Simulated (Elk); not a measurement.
# Ag2Pd3 in Elk: further runs

The runs below take Ag2Pd3 through single point, relaxation of the atoms, with PBE.

Program: Elk 11.2.3 (patched build). These are calculated values, not measurements. Logs are shortened: lines on timing, memory, paths and dates and some standing lists are left out, and cuts for length are marked.

### 1 The cell of the first run

The cell holds a slab with vacuum, 5 atoms: a = 2.814 Å, b = 2.814 Å, c = 24.358 Å, α = 90.00°, β = 90.00°, γ = 120.00°.

### 2 Single point, PBE (the (0 0 1) slab of AgPd, cut from the database cell, not relaxed)

The input, elk.in:

```
tasks
  0
  33
  43
  53

xctype
  20

rgkmax
  8.0

gmaxvr
  14.0

lmaxapw
  9

lmaxo
  8

nrmtscf
  1.5

nempty
  8

epspot
  1e-06

epsengy
  1e-05

maxscl
  120

stype
  3

swidth
  0.001837466

tforce
  .true.

plot3d
  0 0 0
  1 0 0
  0 1 0
  0 0 1
  11 11 87

tshift
  .false.

sppath
  './'

avec
  5.31784208152 0.00000000000 0.00000000000
  -2.65892104063 4.60538633594 0.00000000000
  0.00000000000 0.00000000000 46.02991421047

atoms
  2
  'Pd.in'
  3
  0.6666666700 0.3333333400 0.3079072855   0.000 0.000 0.000
  0.6666666700 0.3333333400 0.5000000000   0.000 0.000 0.000
  0.6666666700 0.3333333400 0.6920927145   0.000 0.000 0.000
  'Ag.in'
  2
  0.0000000000 0.0000000000 0.4039536427   0.000 0.000 0.000
  0.0000000000 0.0000000000 0.5960463573   0.000 0.000 0.000

ngridk
  8 8 1
```

The input, Pd.in:

```
 'Pd'                                       : spsymb
 'palladium'                                : spname
  -46.0000                                  : spzn
   193991.7927                              : spmass
  0.294884E-06    2.4900    40.2224    500    : rminsp, rmt, rmaxsp, nrmt
  14                                        : nstsp
   1   0   1   2.00000  T                   : nsp, lsp, ksp, occsp, spcore
   2   0   1   2.00000  T
   2   1   1   2.00000  T
   2   1   2   4.00000  T
   3   0   1   2.00000  T
   3   1   1   2.00000  T
   3   1   2   4.00000  T
   3   2   2   4.00000  T
   3   2   3   6.00000  T
   4   0   1   2.00000  F
   4   1   1   2.00000  F
   4   1   2   4.00000  F
   4   2   2   4.00000  F
   4   2   3   6.00000  F
   1                                        : apword
    0.1500   0  F                           : apwe0, apwdm, apwve
   0                                        : nlx
   6                                        : nlorb
   0   2                                    : lorbl, lorbord
    0.1500   0  F                           : lorbe0, lorbdm, lorbve
    0.1500   1  F
   1   2                                    : lorbl, lorbord
    0.1500   0  F                           : lorbe0, lorbdm, lorbve
    0.1500   1  F
   2   2                                    : lorbl, lorbord
    0.1500   0  F                           : lorbe0, lorbdm, lorbve
    0.1500   1  F
   0   2                                    : lorbl, lorbord
    0.1500   0  F                           : lorbe0, lorbdm, lorbve
   -3.1379   0  T
   1   2                                    : lorbl, lorbord
    0.1500   0  F                           : lorbe0, lorbdm, lorbve
   -1.8352   0  T
   2   2                                    : lorbl, lorbord
    0.1500   0  F                           : lorbe0, lorbdm, lorbve
   -0.1522   0  T
```

The input, Ag.in:

```
 'Ag'                                       : spsymb
 'silver'                                   : spname
  -47.0000                                  : spzn
   196631.6998                              : spmass
  0.291730E-06    2.4900    45.2731    600    : rminsp, rmt, rmaxsp, nrmt
  15                                        : nstsp
   1   0   1   2.00000  T                   : nsp, lsp, ksp, occsp, spcore
   2   0   1   2.00000  T
   2   1   1   2.00000  T
   2   1   2   4.00000  T
   3   0   1   2.00000  T
   3   1   1   2.00000  T
   3   1   2   4.00000  T
   3   2   2   4.00000  T
   3   2   3   6.00000  T
   4   0   1   2.00000  F
   4   1   1   2.00000  F
   4   1   2   4.00000  F
   4   2   2   4.00000  F
   4   2   3   6.00000  F
   5   0   1   1.00000  F
   1                                        : apword
    0.1500   0  F                           : apwe0, apwdm, apwve
   0                                        : nlx
   6                                        : nlorb
   0   2                                    : lorbl, lorbord
    0.1500   0  F                           : lorbe0, lorbdm, lorbve
    0.1500   1  F
   1   2                                    : lorbl, lorbord
    0.1500   0  F                           : lorbe0, lorbdm, lorbve
    0.1500   1  F
   2   2                                    : lorbl, lorbord
    0.1500   0  F                           : lorbe0, lorbdm, lorbve
    0.1500   1  F
   0   2                                    : lorbl, lorbord
    0.1500   0  F                           : lorbe0, lorbdm, lorbve
   -3.4920   0  T
   1   2                                    : lorbl, lorbord
    0.1500   0  F                           : lorbe0, lorbdm, lorbve
   -2.0961   0  T
   2   2                                    : lorbl, lorbord
    0.1500   0  F                           : lorbe0, lorbdm, lorbve
   -0.2735   0  T
```

Potentials or basis: APW+lo.

Launch:

```bash
OMP_NUM_THREADS=8 elk
```

INFO.OUT:

```text
┌─────────────────────────┐
│ Elk code version 11.2.3 │
└─────────────────────────┘

All units are atomic (Hartree, Bohr, etc.)

┌─────────────────────────────────────────────────┐
│ Ground-state run starting from atomic densities │
└─────────────────────────────────────────────────┘

Lattice vectors :
   5.317842082       0.000000000       0.000000000
  -2.658921041       4.605386336       0.000000000
   0.000000000       0.000000000       46.02991421

Reciprocal lattice vectors :
   1.181529126      0.6821561590      -0.000000000
   0.000000000       1.364312318       0.000000000
   0.000000000      -0.000000000      0.1365022163

Unit cell volume      :    1127.305614
Brillouin zone volume :   0.2200381248

Muffin-tin inner radius fraction :   0.1000000000E-01

Nuclei treated as point charges

Species : 1 (Pd)
 parameters loaded from : Pd.in
 name : palladium
 nuclear charge    :   -46.00000000
 electronic charge :    46.00000000
 atomic mass :    193991.7927
 muffin-tin radius :    2.490000000
 number of radial points in muffin-tin :    749
 inner part over the whole radius :   0.9918545217E-02
 number on inner part of muffin-tin    :    538
 approximate nuclear radius :   0.8586907259E-04
 number of mesh points to nuclear radius :    279
 atomic positions (lattice), magnetic fields (Cartesian) :
  1 :   0.66666667  0.33333334  0.30790729    0.00000000  0.00000000  0.00000000
  2 :   0.66666667  0.33333334  0.50000000    0.00000000  0.00000000  0.00000000
  3 :   0.66666667  0.33333334  0.69209271    0.00000000  0.00000000  0.00000000

Species : 2 (Ag)
 parameters loaded from : Ag.in
 name : silver
 nuclear charge    :   -47.00000000
 electronic charge :    47.00000000
 atomic mass :    196631.6998
 muffin-tin radius :    2.490000000
 number of radial points in muffin-tin :    897
 inner part over the whole radius :   0.9843214157E-02
 number on inner part of muffin-tin    :    644
 approximate nuclear radius :   0.8648227117E-04
 number of mesh points to nuclear radius :    335
 atomic positions (lattice), magnetic fields (Cartesian) :
  1 :   0.00000000  0.00000000  0.40395364    0.00000000  0.00000000  0.00000000
  2 :   0.00000000  0.00000000  0.59604636    0.00000000  0.00000000  0.00000000

Total number of atoms per unit cell :    5
Total muffin-tin volume :    323.3379310
 ratio of muffin-tin to unit cell volume :   0.2868236677

Spin treatment :
 spin-unpolarised

Number of Bravais lattice symmetries :   24
Number of crystal symmetries         :   12
Crystal has no inversion symmetry
Complex Hermitian eigensolver will be used

k-point grid :      8     8     1
k-point offset :    0.000000000       0.000000000       0.000000000
k-point set is reduced with full crystal symmetry group
Total number of k-points :       15

Muffin-tin radius times maximum |G+k| :    8.000000000
 using average radius
Maximum |G+k| for APW functions       :    3.212851406
Maximum (1/2)|G+k|²                   :    5.161207077
Maximum |G| for potential and density :    14.00000000
Constant for pseudocharge density :    9
 order of it for each species :   16  16
 order of it for pair densities of each species (exact exchange by exxq0 0: 18) :   13  13
Radial integration step length :    1

G-vector grid sizes :     24    24   210
[... 46 lines left out ...]
 Fermi                       :     0.34923000209851E-02
 sum of occupied eigenvalues :     -15471.706673984
 electron kinetic            :      26905.407472165
 core electron kinetic       :      26029.411921062
 Coulomb                     :     -51953.101716003
 Coulomb potential           :     -41453.625090190
 nuclear-nuclear             :      11634.687237234
 electron-nuclear            :     -85770.928095665
 Madelung                    :     -31226.289170907
 xc potential                :     -923.48905595882
 exchange                    :     -716.57772548400
 correlation                 :     -12.399291205980
 electron entropic           :    -0.10660874673542E-02
 total energy                :     -25776.672326615
[... 11 lines left out ...]
 valence                     :    92.00000000
 interstitial                :    7.891008228
 muffin-tins (core leakage)
  species : 1 (Pd)
   atom 1                    :    43.98759533     ( -0.2334797497E-05)
   atom 2                    :    44.13501280     ( -0.2334718303E-05)
   atom 3                    :    43.98759533     ( -0.2334797497E-05)
  species : 2 (Ag)
   atom 1                    :    45.99939416     ( -0.1138634936E-05)
   atom 2                    :    45.99939416     ( -0.1138634936E-05)
 total in muffin-tins        :    224.1089918
 total calculated charge     :    231.9988596
 total charge                :    232.0000000
 error                       :   0.1140382646E-02

┌─────────────────┐
│ Loop number : 2 │
└─────────────────┘

Energies :
 Fermi                       :     0.33194542382748E-02
 sum of occupied eigenvalues :     -15471.933310294
 electron kinetic            :      26907.265109229
 core electron kinetic       :      26029.699490281
 Coulomb                     :     -51954.272176293
 Coulomb potential           :     -41461.149407538
 nuclear-nuclear             :      11634.687237234
 electron-nuclear            :     -85765.777812503
 Madelung                    :     -31223.697472524
 xc potential                :     -918.04901198560
 exchange                    :     -716.66399300773
 correlation                 :     -12.398969740641
 electron entropic           :    -0.97643456169270E-03
 total energy                :     -25776.071006247
[... 11 lines left out ...]
 valence                     :    92.00000000
 interstitial                :    7.836708675
 muffin-tins (core leakage)
  species : 1 (Pd)
   atom 1                    :    44.04164233     ( -0.2334838104E-05)
   atom 2                    :    44.12589589     ( -0.2334760723E-05)
   atom 3                    :    44.04164233     ( -0.2334838104E-05)
  species : 2 (Ag)
   atom 1                    :    45.97705539     ( -0.1138635863E-05)
   atom 2                    :    45.97705539     ( -0.1138635863E-05)
 total in muffin-tins        :    224.1632913
 total calculated charge     :    231.9988599
 total charge                :    232.0000000
 error                       :   0.1140085891E-02

RMS change in Kohn-Sham potential (target) :   0.3164806703     (  0.1000000000E-05)
Absolute change in total energy (target)   :   0.6013203682     (  0.1000000000E-04)

[... 20 loops left out; their totals and residuals stand in TOTENERGY.OUT and RMSDVS.OUT ...]

┌──────────────────┐
│ Loop number : 23 │
└──────────────────┘

Energies :
 Fermi                       :     0.23117917503696E-01
 sum of occupied eigenvalues :     -15466.963683116
 electron kinetic            :      26937.638441645
 core electron kinetic       :      26027.892797778
 Coulomb                     :     -51981.826819794
 Coulomb potential           :     -41450.357941977
 nuclear-nuclear             :      11634.687237234
 electron-nuclear            :     -85832.430931751
 Madelung                    :     -31256.647848806
 xc potential                :     -954.24418278388
 exchange                    :     -719.12385447255
 correlation                 :     -12.402064198234
 electron entropic           :    -0.14238708514665E-02
 total energy                :     -25775.715720691
[... 11 lines left out ...]
 valence                     :    92.00000000
 interstitial                :    6.257097512
 muffin-tins (core leakage)
  species : 1 (Pd)
   atom 1                    :    44.71167322     ( -0.2335396452E-05)
   atom 2                    :    44.78183705     ( -0.2335386529E-05)
   atom 3                    :    44.71167322     ( -0.2335396452E-05)
  species : 2 (Ag)
   atom 1                    :    45.76885950     ( -0.1138751536E-05)
   atom 2                    :    45.76885950     ( -0.1138751536E-05)
 total in muffin-tins        :    225.7429025
 total calculated charge     :    231.9987856
 total charge                :    232.0000000
 error                       :   0.1214408236E-02

RMS change in Kohn-Sham potential (target) :   0.1962008668E-06 (  0.1000000000E-05)
Absolute change in total energy (target)   :   0.5919613614E-05 (  0.1000000000E-04)

Convergence targets achieved

┌──────────────────┐
│ Loop number : 24 │
└──────────────────┘

Energies :
 Fermi                       :     0.23117939510618E-01
 sum of occupied eigenvalues :     -15466.963678844
 electron kinetic            :      26937.638446019
 core electron kinetic       :      26027.892791524
 Coulomb                     :     -51981.826813021
 Coulomb potential           :     -41450.358006091
 nuclear-nuclear             :      11634.687237234
 electron-nuclear            :     -85832.430854429
 Madelung                    :     -31256.647809975
 xc potential                :     -954.24411877140
 exchange                    :     -719.12385398332
 correlation                 :     -12.402064187128
 electron entropic           :    -0.14238700874606E-02
 total energy                :     -25775.715709043
[... 11 lines left out ...]
 valence                     :    92.00000000
 interstitial                :    6.257097867
 muffin-tins (core leakage)
  species : 1 (Pd)
   atom 1                    :    44.71167319     ( -0.2335396889E-05)
   atom 2                    :    44.78183663     ( -0.2335386668E-05)
   atom 3                    :    44.71167319     ( -0.2335396889E-05)
  species : 2 (Ag)
   atom 1                    :    45.76885957     ( -0.1138751145E-05)
   atom 2                    :    45.76885957     ( -0.1138751145E-05)
 total in muffin-tins        :    225.7429021
 total calculated charge     :    231.9987856
 total charge                :    232.0000000
 error                       :   0.1214408216E-02

┌──────────────────────────────┐
│ Self-consistent loop stopped │
└──────────────────────────────┘

Wrote STATE.OUT

Warning : forces can be off the total's slope at a low rgkmax or by a GGA

Forces :
 species :    1 (Pd)
  atom :    1
   Hellmann-Feynman          :    -0.00000000   -0.00000000    0.23067608
   IBS                       :     0.00000000    0.00000000   -0.23143645
   total force               :    -0.00000000   -0.00000000   -0.00076037
   total magnitude           :     0.00076037
  atom :    2
   Hellmann-Feynman          :    -0.00000000   -0.00000000    0.00000000
   IBS                       :     0.00000000    0.00000000   -0.00000000
   total force               :    -0.00000000    0.00000000   -0.00000000
   total magnitude           :     0.00000000
  atom :    3
   Hellmann-Feynman          :    -0.00000000   -0.00000000   -0.23067608
   IBS                       :     0.00000000    0.00000000    0.23143645
   total force               :    -0.00000000   -0.00000000    0.00076037
   total magnitude           :     0.00076037
 species :    2 (Ag)
  atom :    1
   Hellmann-Feynman          :     0.00000000    0.00000000   -0.12885851
   IBS                       :    -0.00000000   -0.00000000    0.12695617
   total force               :    -0.00000000    0.00000000   -0.00190234
   total magnitude           :     0.00190234
  atom :    2
   Hellmann-Feynman          :     0.00000000    0.00000000    0.12885851
   IBS                       :     0.00000000   -0.00000000   -0.12695617
   total force               :     0.00000000   -0.00000000    0.00190234
   total magnitude           :     0.00190234
```

It took 61 s on 8 threads of Arm Neoverse V1, shared host; peak memory 0.54 GiB.

Results:

- Free energy: -701392.9559 eV
- Largest force: 0.098 eV/Å
- Band gap on the k mesh: none (metal or under the smearing width)
- Work function: 5.40 eV
- Density of states at the Fermi level: 5.10 states/eV per cell

Forces on the atoms (eV/Å):
```
Pd   0.000  0.000 -0.039
Ag   0.000  0.000 -0.098
Pd   0.000  0.000  0.000
Ag   0.000  0.000  0.098
Pd   0.000  0.000  0.039
```

Levels at points of the mesh, in eV from the Fermi level:
| k point | band 45 | band 46 | band 47 | band 48 | band 49 | band 50 |
| --- | --- | --- | --- | --- | --- | --- |
| (0.00, 0.00, 0.00) | -0.59 | -0.28 | -0.28 | -0.28 | -0.28 | 0.64 |
| (0.50, 0.00, 0.00) | 0.37 | 1.71 | 1.86 | 2.69 | 3.08 | 3.43 |

Caveat: levels beside a vacuum are less certain in this program; with lmaxo under 10 this program's forces and energies of distorted or low-symmetry cells aren't converged; forces at this basis size can be off by some per cent.

[end of part 1 of 2]
